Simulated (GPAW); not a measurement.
Set up this calculation in GPAW 26.7.0, as an ASE script.

* Task: relaxation of cell and atoms
* Functional: PBEsol
* Dispersion: D4
* Potentials or basis: PAW data sets generated in the run's folder for this functional
* Cutoff: 600 eV
* Basis: pw
* k mesh: 6 × 6 × 4
* Occupations: fermi-dirac, width 0.05 eV
* Spin: no spin polarisation
* Maxiter: 150
* Optimizer: BFGS
* Fmax: 0.02 eV/Å
* Max steps: 60
* Convergence: density=1e-05 forces=0.0001

The system is TePtSe.

```
Pt Te Se
1.0
     3.90767    0.00000    0.00000
    -1.95383    3.38414    0.00000
     0.00000    0.00000    5.34241
Pt Te Se
1 1 1
Direct
  0.33333 0.66667 0.99249
  0.00000 0.00000 0.25261
  0.66667 0.33333 0.75490
```

The cell comes from a database or a generator and needn't be the stable form of this composition.

The input as run:

run.py

```python
from ase import Atoms
from ase.calculators.mixing import SumCalculator
from ase.filters import FrechetCellFilter
from ase.io import write
from ase.optimize import BFGS
from dftd4.ase import DFTD4
from gpaw import GPAW, PW, setup_paths

setup_paths.insert(0, '.')

atoms = Atoms(['Pt', 'Te', 'Se'],
              cell=[[3.9076674072, 0.0, 0.0],
                    [-1.9538337036, 3.3841392442, 0.0],
                    [0.0, 0.0, 5.34241448]],
              scaled_positions=[[0.3333333333, 0.6666666667, 0.99248566],
                                [0.0, 0.0, 0.25261467],
                                [0.6666666667, 0.3333333333, 0.75489867]],
              pbc=True)

calc = GPAW(mode=PW(600),
            xc='PBEsol',
            kpts={'size': (6, 6, 4), 'gamma': True},
            occupations={'name': 'fermi-dirac', 'width': 0.05},
            nbands=26,
            convergence={'density': 1e-05, 'forces': 0.0001},
            maxiter=150,
            txt='gpaw.txt')
atoms.calc = SumCalculator([calc, DFTD4(method='pbesol')])
opt = BFGS(FrechetCellFilter(atoms), trajectory='relax.traj', logfile='-')
done = opt.run(fmax=0.02, steps=60)
calc.write('gs.gpw')
write('result.traj', atoms)
print('Converged:', done)
print('Cell:', atoms.cell.cellpar().round(4))
print('Volume:', round(atoms.get_volume(), 4))
print(atoms.get_scaled_positions().round(5))
```

Potentials or basis: PAW data sets generated in the run's folder for this functional, pw.

The run is started by

```console
$ gpaw-setup -f PBEsol Pt Se Te
$ OMP_NUM_THREADS=1 python run.py
```

It gave:

```json
{
 "Relaxed volume": "21.12 Å³/atom",
 "Relaxed cell": "a = 3.886 Å, b = 3.886 Å, c = 4.844 Å, α = 90.00°, β = 90.00°, γ = 120.00°",
 "Space group after relaxing (to 0.05 Å)": "P3m1 (No. 156)",
 "Energy gained by relaxing": "50.6 meV/atom",
 "Ionic steps": "14",
 "Pressure after relaxing": "0.0 GPa",
 "Largest force after relaxing": "0.006 eV/Å",
 "Band gap on the k mesh": "none (metal or under the smearing width)",
 "Dispersion energy per atom": "-0.331 eV"
}
```

Caveat: the real-space grid changes only in steps as the cell moves; pairwise dispersion overbinds metals, which lowers pressure and volume.

Run time: 11 min on 1 thread of Arm Neoverse V1 (shared host), peak memory 0.42 GiB.
